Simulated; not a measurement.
# Relaxation of GaSb

Theory: DFT PBE, scalar-relativistic, plane waves, PAW. Run with 420 eV cutoff, 12×12×8 k-mesh, Gaussian smearing of 0.10 eV, no spin polarisation.

What was changed: strain along c alone, the other axes held, atoms relaxed: -3.0 %.

Command:

```bash
dft run input.yaml --threads 1 --pin off --max-ram 2560MiB --backend cpu --events-out ev --progress --plain --runs-dir out
```

Input:

```yaml
crystal:
  lattice:
    - [4.3798021256, 0.0, 0.0]
    - [-2.1899010628, 3.7930199043, 0.0]
    - [0.0, 0.0, 6.9997178092]
  atoms:
    - { symbol: Ga, position: [0.6666666667, 0.3333333333, 0.4989365899] }
    - { symbol: Ga, position: [0.3333333333, 0.6666666667, -0.0010634101] }
    - { symbol: Sb, position: [0.6666666667, 0.3333333333, 0.8759634101] }
    - { symbol: Sb, position: [0.3333333333, 0.6666666667, 0.3759634101] }
basis:
  ecutwfc: 420
kpoints:
  mp_grid: { grid: [12, 12, 8] }
hamiltonian:
  xc: pbe
scf:
  occupations: { method: gaussian, width: 0.1 }
output:
  forces: true
  stress: true
  eigenvalues: true
relax:
  adjacent_minimum: "off"
  f_tol: 0.008
  max_steps: 40
```

F is the free energy.

Steps:

```
step F − F(1) (eV) largest force component (eV/Å)
   1         0.0000                           0.094
   2        -0.0005                           0.068
   3        -0.0011                           0.001
   4        -0.0011                           0.001
```

Relaxed structure:

```cif
data_structure
_symmetry_space_group_name_H-M 'P 1'
_symmetry_Int_Tables_number 1
_cell_length_a 4.3798
_cell_length_b 4.3798
_cell_length_c 6.9997
_cell_angle_alpha 90.000
_cell_angle_beta 90.000
_cell_angle_gamma 120.000
_cell_volume 116.28
loop_
_atom_site_label
_atom_site_type_symbol
_atom_site_fract_x
_atom_site_fract_y
_atom_site_fract_z
_atom_site_occupancy
Ga1 Ga 0.66667 0.33333 0.49809 1
Ga2 Ga 0.33333 0.66667 0.99809 1
Sb1 Sb 0.66667 0.33333 0.87681 1
Sb2 Sb 0.33333 0.66667 0.37681 1
```

It takes space group P6_3mc (No. 186, hexagonal). Conventional cell: a = 4.380 Å, b = 4.380 Å, c = 7.000 Å, α = 90.00°, β = 90.00°, γ = 120.00°. Ga (site symmetry 3m) has 4 Sb at 2.65 to 2.67 Å as nearest neighbours. Around Sb (site symmetry 3m) lie 4 Ga at 2.65 to 2.67 Å.

The run converged. Time: 2.2 min on 1 thread of Arm Neoverse V2, with other jobs on the host, peak memory 0.61 GiB.